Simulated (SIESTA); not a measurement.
CuO under changes of volume

One of the cells (10.944 Å³/atom); the others are scaled copies at fixed shape and fractional positions:

```
CELL_PARAMETERS angstrom
2.89857 0.00000 0.00000
0.03933 2.89835 0.00000
0.01761 0.01736 5.21062
ATOMIC_POSITIONS crystal
Cu 0.00000 0.50000 0.00000
Cu 0.50000 0.00000 0.50000
O 0.99842 0.00167 0.74989
O 0.00158 0.99833 0.25011
```

The cell comes from a database or a generator and needn't be the stable form of this composition.

* Program: SIESTA 5.4.2
* Functional: PBEsol
* Potentials or basis: PseudoDojo 0.4 standard (PBEsol files)
* Basis: DZP (energy shift 0.003 Ry; two zetas on semicore shells)
* Grid cutoff: 800 Ry
* Energy shift: 0.003 Ry
* k mesh: 9 × 9 × 5
* Occupations: fermi-dirac, width 0.05 eV
* Spin: no spin polarisation

```csv
volume (Å³/atom),energy over the lowest point (meV/atom),pressure (GPa),largest force (eV/Å)
10.085,?,?,?
10.300,6.77,7.1,0.011
10.515,0.00,3.1,0.012
10.944,1.44,-3.8,0.012
11.158,8.42,-6.6,0.012
11.373,19.02,-9.2,0.013
```

Task: What does the run at 10.085 Å³/atom give?

Result: Energy over the lowest point 19.06 meV/atom; pressure 11.6 GPa; largest force 0.013 eV/Å.

Worked out: A Birch-Murnaghan fit of order 3 (a polynomial in V^(-2/3)) to the other rows has its minimum at 10.69 Å³/atom with B0 = V·E''(V) = 173 GPa and B' = 5.3 at fixed shape and positions, which overstates the stiffness. It gives 19.43 meV/atom at 10.085 Å³/atom, against the run's 19.06, and -dE/dV = 11.8 GPa, against 11.6.

Energies are extrapolated to zero smearing.

Caveats: short orbitals over semicore shells can move pressures by several GPa; the basis of atomic orbitals isn't converged, which shifts pressures, moduli and gaps; the run has no spin polarisation.

Time and hardware: 6 timed runs behind this (PBEsol single point; inputs of 4 atoms) took 40 to 44 s of wall time each (median 42 s), on one thread of Intel Xeon 6975P-C (Granite Rapids). Launch command of the longest: `siesta < CuO.fdf > CuO.out 2>&1`. The hosts were shared, so the times are rough.
